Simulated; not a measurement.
# SrCrO3 (Pm-3m): notebook

One crystal, SrCrO3, is run at these levels: PBE; tasks: single point.

Program: an electronic-structure code. These are calculated values, not measurements. Logs are shortened: lines on timing, memory, paths and dates and some standing lists are left out, and cuts for length are marked.

## Step 1: Starting point

Symmetry: Pm-3m, No. 221, cubic system. Conventional cell: a = 3.893 Å, b = 3.893 Å, c = 3.893 Å, α = 90.00°, β = 90.00°, γ = 90.00°. Sr (site symmetry m-3m) has 12 O at 2.75 Å as nearest neighbours. Around Cr (site symmetry m-3m) lie 6 O at 1.95 Å. O (site symmetry 4/mmm) has 2 Cr at 1.95 Å as nearest neighbours.

The cell comes from a database or a generator and needn't be the stable form of this composition.

## Step 2: Single point, PBE, collinear spin, ferromagnetic start

Input file input.yaml:

```yaml
crystal:
  lattice:
    - [3.893204, 0.0, 0.0]
    - [0.0, 3.893204, 0.0]
    - [0.0, 0.0, 3.893204]
  atoms:
    - { symbol: Sr, position: [0.5, 0.5, 0.5] }
    - { symbol: Cr, position: [0.0, 0.0, 0.0], spin: 4.5 }
    - { symbol: O, position: [0.0, 0.0, 0.5] }
    - { symbol: O, position: [0.0, 0.5, 0.0] }
    - { symbol: O, position: [0.5, 0.0, 0.0] }
hamiltonian:
  xc: pbe
  pseudopotentials: { kind: paw }
magnetization:
  spin_polarized: true
kpoints:
  mp_grid: { grid: [7, 7, 7] }
scf:
  occupations: { method: fermi_dirac, width: 0.05 }
output:
  forces: true
  stress: true
  eigenvalues: true
```

Potentials or basis: built-in PAW.

Started as:

```
$ dft run input.yaml --threads 2 --pin off --max-ram 5120MiB --backend cpu --events-out ev --progress --plain --runs-dir out
```

Log:

```text
Warning: RAYON_NUM_THREADS=2 ignored (pool sized by the plan → 2); use --threads N
Engine: dft, aarch64-unknown-linux-gnu
Pseudopotentials: kind: paw
Pseudopotential: Sr, paw, valence charge 10, recommended cutoff 420 eV (normal), Sr.paw
Pseudopotential: Cr, paw, valence charge 14, recommended cutoff 420 eV (normal), Cr.paw
Pseudopotential: O, paw, valence charge 6, recommended cutoff 420 eV (normal), O.paw
Functional definition: PBE
  parameter kappa = 0.804
  parameter beta = 0.06672455060314922
  exchange = pbe_x(kappa = kappa, mu = beta*pi^2/3)
  correlation = pbe_c(beta = beta)
Crystal: 5 atoms, lattice volume = 59.009 Å³
Basis set: ecut = 420 eV, 1189 PW (Γ), exchange–correlation on 54×54×54 points (8 copies of the dense FFT grid, shifted against one another)
Bands: 29, of which v1, the nominal top of the filled ones, is band 21 counted from 1 (20 counted from 0)
Symmetry: 48 space group operations
Space group: Pm-3m (ITA 221), of the structure as read, at distance tolerance 3.9e-5 Å
Magnetic group: BNS 221.92 (UNI 1594), of the structure as read, at distance tolerance 3.9e-5 Å
k-points: 20 of 343
Non-local potential: Sr, projectors of the file, l = 0: 3, l = 1: 2, l = 2: 2
Non-local potential: Cr, projectors of the file, l = 0: 3, l = 1: 2, l = 2: 3, l = 3: 1
Non-local potential: O, projectors of the file, l = 0: 2, l = 1: 2, l = 2: 1
PAW form: soft (Blöchl's): semilocal exchange-correlation on the pseudo side does not see the compensation charge
PAW one-centre angular grid: Sr, 110 points (default); XC on 64 Gauss nodes
PAW one-centre angular grid: Cr, 590 points (default); XC on 64 Gauss nodes
PAW one-centre angular grid: O, 110 points (default); XC on 64 Gauss nodes
Initial density: superposition of atomic densities (chi_scale 0.1, normalization cell, long waves kept (reshape's long-wave potential 0.00 eV rms))
Starting moments: Σ|m| = 4.5 μB on 1 of 5 sites
Initial wavefunctions: pseudopotential atomic-orbital guess
Functional: x = pbe(κ = 0.804, μ = 0.2195149727645171), c = pbe(β = 0.06672455060314922)
SCF iter   1: F=—  HF=-8630.273304 eV  |F-HF|=—  |Δ(HF+E_count)|=         —  Δρ=1.11e-1 (↑1.11e-1 ↓5.05e-2)  dr2=4.86e0  dr2_m=3.16e0  M=1.999 μB ∫|m|=2.214 μB  β_m=0.30  ethr=3.10e-3  ⟨swp⟩=7.8  Hψ=5996  notcnv=0
Mixer restart at iter 1: flushing history
preconditioner: auto → Kerker (q_TF=auto, 2.578 Å⁻¹)  [metal: Δε(μ)=0.017 eV  Ē_g=13.149 eV  σ=0.050 eV  W_gap=0.08  n_scr=18 (ndim 8)  ℏωp=27.3 eV  f_vac=0.000  D(μ)=4.98/eV (n_scr^D=56)]
spin=Collinear: Kerker preconditioning applied to the charge; magnetization (m = ρ↑ − ρ↓) channel mixes plain (no charge-response kernel on spin).
SCF iter   2: F=—  HF=-8629.635929 eV  |F-HF|=—  |Δ(HF+E_count)|=   6.37e-1  Δρ=7.25e-2 (↑7.25e-2 ↓4.05e-2)  dr2=2.29e0  dr2_m=1.51e0  M=2.000 μB ∫|m|=2.150 μB  β_m=0.59  ethr=3.10e-3  ⟨swp⟩=2.2  Hψ=1900  notcnv=0  defer=66
SCF iter   3: F=—  HF=-8628.776387 eV  |F-HF|=—  |Δ(HF+E_count)|=   8.60e-1  Δρ=1.32e-2 (↑1.32e-2 ↓7.00e-3)  dr2=3.79e-1  dr2_m=1.26e-2  M=2.000 μB ∫|m|=2.103 μB  β_m=0.60  ethr=3.10e-3  ⟨swp⟩=3.0  Hψ=2141  notcnv=0  defer=66
SCF iter   4: F=—  HF=-8628.673381 eV  |F-HF|=—  |Δ(HF+E_count)|=   1.03e-1  Δρ=6.40e-3 (↑6.40e-3 ↓4.37e-3)  dr2=7.18e-2  dr2_m=3.09e-3  M=2.000 μB ∫|m|=2.099 μB  β_m=0.80  ethr=9.02e-4  ⟨swp⟩=2.5  Hψ=1881  notcnv=0  defer=89
SCF iter   5: F=—  HF=-8628.688010 eV  |F-HF|=—  |Δ(HF+E_count)|=   1.46e-2  Δρ=2.98e-3 (↑2.89e-3 ↓2.98e-3)  dr2=1.85e-2  dr2_m=1.02e-4  M=2.000 μB ∫|m|=2.103 μB  β_m=0.86  ethr=1.71e-4  ⟨swp⟩=2.5  Hψ=2038  notcnv=0  defer=88
SCF iter   6: F=—  HF=-8628.687017 eV  |F-HF|=—  |Δ(HF+E_count)|=   9.93e-4  Δρ=1.13e-3 (↑7.95e-4 ↓1.13e-3)  dr2=1.32e-3  dr2_m=2.66e-4  M=2.000 μB ∫|m|=2.099 μB  β_m=0.93  ethr=4.41e-5  ⟨swp⟩=2.0  Hψ=2182  notcnv=0  defer=88
SCF iter   7: F=—  HF=-8628.686917 eV  |F-HF|=—  |Δ(HF+E_count)|=   1.00e-4  Δρ=3.77e-4 (↑3.77e-4 ↓3.65e-4)  dr2=2.64e-4  dr2_m=8.82e-7  M=2.000 μB ∫|m|=2.094 μB  β_m=0.97  ethr=3.14e-6  ⟨swp⟩=2.0  Hψ=1781  notcnv=0  defer=88
SCF iter   8: F=—  HF=-8628.686941 eV  |F-HF|=—  |Δ(HF+E_count)|=   2.33e-5  Δρ=1.54e-4 (↑1.54e-4 ↓1.04e-4)  dr2=3.82e-5  dr2_m=4.95e-7  M=2.000 μB ∫|m|=2.094 μB  β_m=0.98  ethr=6.28e-7  ⟨swp⟩=2.4  Hψ=1533  notcnv=0  defer=88
SCF iter   9: F=—  HF=-8628.684014 eV  |F-HF|=—  |Δ(HF+E_count)|=   2.93e-3  Δρ=5.08e-5 (↑4.48e-5 ↓5.08e-5)  dr2=2.34e-6  dr2_m=1.80e-7  M=2.000 μB ∫|m|=2.095 μB  β_m=0.99  ethr=9.09e-8  ⟨swp⟩=2.0  Hψ=2001  notcnv=0  defer=88
SCF iter  10: F=—  HF=-8628.684014 eV  |F-HF|=—  |Δ(HF+E_count)|=   3.00e-7  Δρ=1.41e-5 (↑5.94e-6 ↓1.41e-5)  dr2=2.58e-7  dr2_m=1.59e-8  M=2.000 μB ∫|m|=2.095 μB  β_m=1.00  ethr=5.56e-9  ⟨swp⟩=2.5  Hψ=1788  notcnv=0  defer=88
SCF iter  11: F=—  HF=-8628.684014 eV  |F-HF|=—  |Δ(HF+E_count)|=   4.04e-8  Δρ=6.62e-6 (↑5.68e-6 ↓6.62e-6)  dr2=1.15e-7  dr2_m=2.52e-10  M=2.000 μB ∫|m|=2.095 μB  β_m=1.00  ethr=6.15e-10  ⟨swp⟩=1.4  Hψ=1364  notcnv=0  defer=88
SCF iter  12: F=-8628.684014 eV  HF=-8628.684014 eV  |F-HF|=6.84e-10  |Δ(HF+E_count)|=   1.08e-8  Δρ=1.74e-6 (↑1.12e-6 ↓1.74e-6)  dr2=2.17e-9  dr2_m=1.43e-10  M=2.000 μB ∫|m|=2.095 μB  ethr=2.38e-10  ⟨swp⟩=9.3  Hψ=5017  notcnv=0
SCF 1 converged in 12 iterations: F = -8628.684014 eV  dr2 = 2.17e-9
SCF converged after 12 iterations
Magnetization: 1.9998 μB (21.9999 up, 20.0001 down)
Absolute magnetization: 2.1028 μB (∫|ρ↑−ρ↓|, with the PAW one-centre terms)
Spin contamination: 0.0435 ħ² per cell (⟨S²⟩ above its minimum at these occupations)
Per-site moments (μB) at R_I (Å): [(0.0023786946137050844, 1.135575766438819), (1.6246532444382973, 0.802973325), (0.013163323408973183, 0.802973325), (0.013163323408973082, 0.802973325), (0.013163323408972803, 0.802973325)]
Free energy (F): -8628.684014 eV
Harris-Foulkes:  -8628.684014 eV  (|F-HF|=6.84e-10)
Internal energy: -8628.645640 eV  (E = F + TS)
E sigma→0 (E₀):  -8628.664827 eV
Entropy (-TS):   -0.038374 eV (-7.675 meV/atom)
Fermi energy:    10.821714 eV
--- Per-component energies (eV) ---
  E_band       = -287.881894
  E_kinetic    = 1108.576313
  E_local      = -3223.631726  (includes V_loc(G=0)·N_el)
  E_nonlocal   = 421.889417
  E_hartree    = 1204.386572
  E_xc         = -534.697578
  E_vxc        = -623.135642  (∫ρ·V_xc dr)
  E_paw        = -4360.169355  (= ΣΔE_a)
  E_vpaw       = -380.363866  (= ΣTr[D̂ρ^β])
  E_aug_tail   = 0.007973  (compensation charges beyond the density's cutoff)
  E_ewald      = -3245.007256
  E_smearing   = -0.038374  (= −TS)
  E_closure    = 0.000000  (closes the sum)
  Σ components = -8628.684014   (vs F -8628.684014, Δ=0.00e0)
--- Forces (eV/Å), atoms counted from 1 ---
  atom   1  Sr    -0.00000000     0.00000000     0.00000000
  atom   2  Cr     0.00000000     0.00000000     0.00000000
  atom   3  O      0.00000000     0.00000000    -0.00000000
  atom   4  O      0.00000000    -0.00000000     0.00000000
  atom   5  O     -0.00000000    -0.00000000     0.00000000
  max |Σ_I F_I| component: 1.50e-29 eV/Å
--- Stress (GPa, compression-positive) ---
       -6.052539       0.000000       0.000000
        0.000000      -6.052539       0.000000
        0.000000       0.000000      -6.052539
  P = ⅓ Tr σ = -6.0525 GPa (-60.525 kbar)
--- Band table (eV; the first three rows and the last of 40) ---
  k-point 0 ↑: bands = ["-62.8614", "-34.1552", "-34.1552", "-34.1552", "-22.7330", "-7.8862", "-6.6288", "-6.6288", "-4.7291", "-4.7291", "-4.7291", "6.4066", "6.4066", "6.4066", "8.6426", "8.6426", "8.6426", "8.9208", "8.9208", "8.9208", "9.3682", "9.3682", "9.3682", "11.1111", "11.1111", "15.4321", "15.4321", "16.1799", "18.1190"]
  k-point 1 ↑: bands = ["-62.8614", "-34.1570", "-34.1551", "-34.1551", "-22.7283", "-7.8829", "-6.6807", "-6.6215", "-4.7188", "-4.7188", "-4.6066", "6.0963", "6.4006", "6.4006", "8.0237", "8.0237", "8.4765", "8.6980", "8.9305", "9.0797", "9.0797", "9.8079", "9.8079", "11.1129", "11.8309", "15.7590", "15.7778", "16.6543", "18.1179"]
  k-point 2 ↑: bands = ["-62.8613", "-34.1610", "-34.1548", "-34.1548", "-22.7178", "-7.9132", "-6.7133", "-6.6050", "-4.6953", "-4.6953", "-4.3729", "5.4390", "6.4030", "6.4030", "7.3797", "7.3797", "7.8518", "8.1400", "8.9526", "9.0016", "9.0016", "10.4813", "10.4813", "11.1162", "12.7735", "16.5535", "16.5744", "17.9036", "18.1155"]
  k-point 19 ↓: bands = ["-60.7805", "-32.1381", "-32.1381", "-32.1381", "-22.6704", "-6.7451", "-6.6046", "-6.6046", "-4.9412", "-4.9412", "-4.8433", "4.5593", "5.5299", "5.5299", "6.1625", "6.2729", "6.2729", "9.7088", "9.7088", "9.7965", "13.0976", "13.1092", "13.1092", "15.8690", "15.8690", "17.1863", "17.2428", "17.2428", "19.6081"]
```

Wall time 2.8 s (2 threads of Arm Neoverse V2, shared host); peak memory 0.35 GiB.

Results:

```
Free energy            : -8628.6840 eV
Pressure               : -6.1 GPa
Band gap on the k mesh : none (metal or under the smearing width)
Net moment             : 2.00 μB per cell
Absolute moment        : 2.10 μB per cell
Site moments           : Sr +0.00; Cr +1.62; O +0.01 μB
```

Levels at points of the mesh, in eV from the Fermi level:
Spin up:
```tsv
k point	band 19	band 20	band 21	band 22	band 23	band 24	band 25	band 26	band 27	band 28
(0.00, 0.00, 0.00)	-1.90	-1.90	-1.45	-1.45	-1.45	0.29	0.29	4.61	4.61	5.36
```
Spin down:
| k point | band 17 | band 18 | band 19 | band 20 | band 21 | band 22 | band 23 | band 24 |
| --- | --- | --- | --- | --- | --- | --- | --- | --- |
| (0.00, 0.00, 0.00) | -2.11 | -1.44 | -1.44 | -1.44 | 0.27 | 0.27 | 0.27 | 1.42 |

Caveat: the pressure holds a Pulay correction of +0.6 GPa for the finite cutoff; a cell with one magnetic atom can't hold antiferromagnetic order, which such compounds often take; semilocal functionals often make such compounds metallic where correlation or magnetic order opens a gap, which also shifts bond lengths.

## Step 3: Single point, PBE, collinear spin, ferromagnetic start

Edit input.yaml of step 2 so:

```diff
@@ -7,3 +7,3 @@
     - { symbol: Sr, position: [0.5, 0.5, 0.5] }
-    - { symbol: Cr, position: [0.0, 0.0, 0.0], spin: 4.5 }
+    - { symbol: Cr, position: [0.0, 0.0, 0.0], spin: 3.0 }
     - { symbol: O, position: [0.0, 0.0, 0.5] }
@@ -19,3 +19,3 @@
 scf:
-  occupations: { method: fermi_dirac, width: 0.05 }
+  occupations: { method: gaussian, width: 0.02 }
 output:
@@ -24 +24,5 @@
   eigenvalues: true
+  write_density: true
+  write_potential: true
+  elf: true
+  volumetric_format: npy
```

Potentials or basis: built-in PAW.

Started as:

```
$ dft run input.yaml --threads 2 --pin off --max-ram 5632MiB --backend cpu --events-out ev --progress --plain --runs-dir out
```

Run time: 5.4 s. Hardware: 2 threads of Arm Neoverse V1, shared host; peak memory 0.36 GiB.

It converged, with:

```
Free energy            : -8628.6605 eV
Pressure               : -6.1 GPa
Band gap on the k mesh : none (metal or under the smearing width)
Net moment             : 2.00 μB per cell
Absolute moment        : 2.10 μB per cell
Site moments           : Sr +0.00; Cr +1.63; O +0.01 μB
```

Levels at points of the mesh, in eV from the Fermi level:
Spin up:
```
           k point  band 20  band 21  band 22  band 23  band 24  band 25  band 26  band 27
(0.00, 0.00, 0.00)    -1.91    -1.46    -1.46    -1.46     0.28     0.28     4.60     4.60
```
Spin down:
| k point | band 16 | band 17 | band 18 | band 19 | band 20 | band 21 | band 22 | band 23 | band 24 | band 25 |
| --- | --- | --- | --- | --- | --- | --- | --- | --- | --- | --- |
| (0.00, 0.00, 0.00) | -2.12 | -2.12 | -1.45 | -1.45 | -1.45 | 0.27 | 0.27 | 0.27 | 1.42 | 1.42 |

Caveat: the pressure holds a Pulay correction of +0.6 GPa for the finite cutoff; a cell with one magnetic atom can't hold antiferromagnetic order, which such compounds often take; semilocal functionals often make such compounds metallic where correlation or magnetic order opens a gap, which also shifts bond lengths. With open d or f shells a metallic result of PBE can be an artefact of self-interaction; +U or a hybrid may open a gap.
